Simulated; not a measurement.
A first try at a short molecular-dynamics run of W, space group Fm-3m, using the program through its Python package.

`run_md.py`:
```python
import dft as az
import matplotlib.pyplot as plt
import numpy as np
from pymatgen.core import Lattice, Structure
from pymatgen.io.ase import AseAtomsAdaptor


def main() -> None:
    pmg_structure = Structure(
        Lattice([[0.0, 2.03, 2.03], [2.03, 0.0, 2.03], [2.03, 2.03, 0.0]]),
        ["W"],
        [
            [0.0, 0.0, 0.0],
        ],
    )
    cell = az.Crystal.from_ase(AseAtomsAdaptor.get_atoms(pmg_structure))

    job = cell.supercell(2).calculation()
    job = job.functional(az.Functional.PBE)
    job = job.basis(38 * az.Ry)
    job = job.kpoints(2)
    job = job.occupations(az.OccupationsMethod.FERMI_DIRAC, width=0.1)
    job = job.scf(tolerance=1e-10)
    job = job.md(az.Ensemble.NVT_LANGEVIN, timestep=3.0, steps=15, temperature=300, friction=0.005, initial_velocities="maxwell_boltzmann", seed=85, thermostat=10)
    steps = []


    def collect(event):
        if event["event"] == "md_step":
            steps.append(event["data"])


    outcome = job.session().plan().execute(on_event=collect)
    rep = outcome.report

    print(" step   t (fs)     E_pot (eV)   E_kin (eV)    T (K)")
    for s in steps[::1]:
        print(f"{s['step']:5d} {s['time_fs']:8.1f} {s['lagrangian_ev']:14.4f} {s['e_kin_ev']:12.4f} {s['temperature_k']:8.1f}")

    temperature = np.array([s["temperature_k"] for s in steps])
    print(f"mean temperature of the second half {temperature[len(steps) // 2 :].mean():.1f} K")

    track = np.array([s["positions_ang"] for s in steps])
    names = np.array([site.symbol for site in outcome.lattice.sites])
    for name in sorted(set(names)):
        msd = ((track[:, names == name] - track[0, names == name]) ** 2).sum(axis=2).mean(axis=1)
        print(f"mean square displacement of {name} (A^2):", np.round(msd[:: max(len(msd) // 6, 1)], 4))

    time = [s["time_fs"] for s in steps]
    fig, ax = plt.subplots(figsize=(5, 3))
    ax.plot(time, [s["lagrangian_ev"] - steps[0]["lagrangian_ev"] for s in steps], label="potential")
    ax.plot(time, [s["e_kin_ev"] for s in steps], label="kinetic")
    ax.set(xlabel="time (fs)", ylabel="energy (eV)")
    ax.legend()
    fig.tight_layout()
    fig.savefig("md.png", dpi=100)

    with open("trajectory.xyz", "w") as handle:
        for s in steps[::5]:
            handle.write(f"{len(s['positions_ang'])}\nt = {s['time_fs']} fs\n")
            for site, xyz in zip(outcome.lattice.sites, s["positions_ang"]):
                handle.write("{} {:.4f} {:.4f} {:.4f}\n".format(site.symbol, *xyz))


if __name__ == "__main__":
    main()
```

Running `python run_md.py` prints:
```text
Traceback (most recent call last):
  File "run_md.py", line 66, in <module>
    main()
    ~~~~^^
  File "run_md.py", line 24, in main
    job = job.md(az.Ensemble.NVT_LANGEVIN, timestep=3.0, steps=15, temperature=300, friction=0.005, initial_velocities="maxwell_boltzmann", seed=85, thermostat=10)
TypeError: MdStep.md() got an unexpected keyword argument 'thermostat'
```

Why does it end like this?

The fault: the step has no keyword thermostat. The change:

```diff
--- before
+++ after
@@ -23,3 +23,3 @@
     job = job.scf(tolerance=1e-10)
-    job = job.md(az.Ensemble.NVT_LANGEVIN, timestep=3.0, steps=15, temperature=300, friction=0.005, initial_velocities="maxwell_boltzmann", seed=85, thermostat=10)
+    job = job.md(az.Ensemble.NVT_LANGEVIN, timestep=3.0, steps=15, temperature=300, friction=0.005, initial_velocities="maxwell_boltzmann", seed=85)
     steps = []
```

After the fix:

Running `python run_md.py` prints:
```text
DeckWarning: md: disabling space-group detection — thermal motion breaks the input geometry's symmetry, so no spatial operation reduces the k-mesh or symmetrises the density; time reversal is kept, [...]
 step   t (fs)     E_pot (eV)   E_kin (eV)    T (K)
    0      0.0    -83075.5158       0.2714    262.5
    1      3.0    -83075.5142       0.2841    274.8
    2      6.0    -83075.5093       0.2826    273.3
    3      9.0    -83075.5010       0.2604    251.8
    4     12.0    -83075.4890       0.2558    247.4
    5     15.0    -83075.4731       0.2614    252.8
    6     18.0    -83075.4539       0.2579    249.4
    7     21.0    -83075.4333       0.2253    217.8
    8     24.0    -83075.4126       0.1956    189.1
    9     27.0    -83075.3914       0.1747    169.0
   10     30.0    -83075.3710       0.1421    137.5
   11     33.0    -83075.3533       0.1410    136.4
   12     36.0    -83075.3382       0.1368    132.3
   13     39.0    -83075.3271       0.1403    135.6
   14     42.0    -83075.3214       0.1310    126.7
   15     45.0    -83075.3194       0.1363    131.8
mean temperature of the second half 144.8 K
mean square displacement of W (A^2): [0.     0.0001 0.0005 0.0011 0.0018 0.0026 0.0033 0.0039]
```
(Warnings from the package without file and line, shortened.)

It writes `trajectory.xyz`:
```text
8
t = 0.0 fs
W 0.0000 0.0000 0.0000
W 2.0300 2.0300 0.0000
W 2.0300 0.0000 2.0300
W 4.0600 2.0300 2.0300
W 0.0000 2.0300 2.0300
W 2.0300 4.0600 2.0300
W 2.0300 2.0300 4.0600
W 4.0600 4.0600 4.0600
8
t = 15.0 fs
W -0.0290 -0.0139 0.0096
W 2.0511 2.0508 -0.0146
W 2.0507 0.0083 2.0217
W 4.0401 2.0440 2.0282
W 0.0163 2.0370 2.0514
W 2.0360 4.0484 2.0455
W 2.0480 2.0200 4.0605
W 4.0279 4.0690 4.0520
8
t = 30.0 fs
W -0.0578 -0.0175 0.0156
W 2.0755 2.0709 -0.0344
W 2.0694 0.0152 2.0203
W 4.0352 2.0525 2.0295
W 0.0274 2.0413 2.0688
W 2.0370 4.0486 2.0653
W 2.0576 2.0193 4.0640
W 3.9999 4.0766 4.0375
8
t = 45.0 fs
W -0.0686 -0.0176 0.0247
W 2.0832 2.0778 -0.0534
W 2.0767 0.0247 2.0245
W 4.0481 2.0541 2.0350
W 0.0416 2.0386 2.0825
W 2.0350 4.0677 2.0790
W 2.0509 2.0129 4.0709
W 3.9732 4.0761 4.0352
```

What to keep in mind:
- Absolute energies stand on the zero of these potentials, so only differences at equal settings mean something. A total without «per atom» is that of the whole cell that was run.
- Spin is left out of this run.
- For a metal this mesh is far too coarse, so the numbers only illustrate the procedure.
- Spin-orbit coupling, which matters for elements this heavy, is left out.
- This isn't the structure that W takes at ambient conditions.
- A small cell, a coarse mesh and a very short run: it shows the set-up and gives no equilibrium averages.
- Hardware and time: 69 s on 1 thread of Arm Neoverse V2 (shared host), peak memory 0.64 GiB.
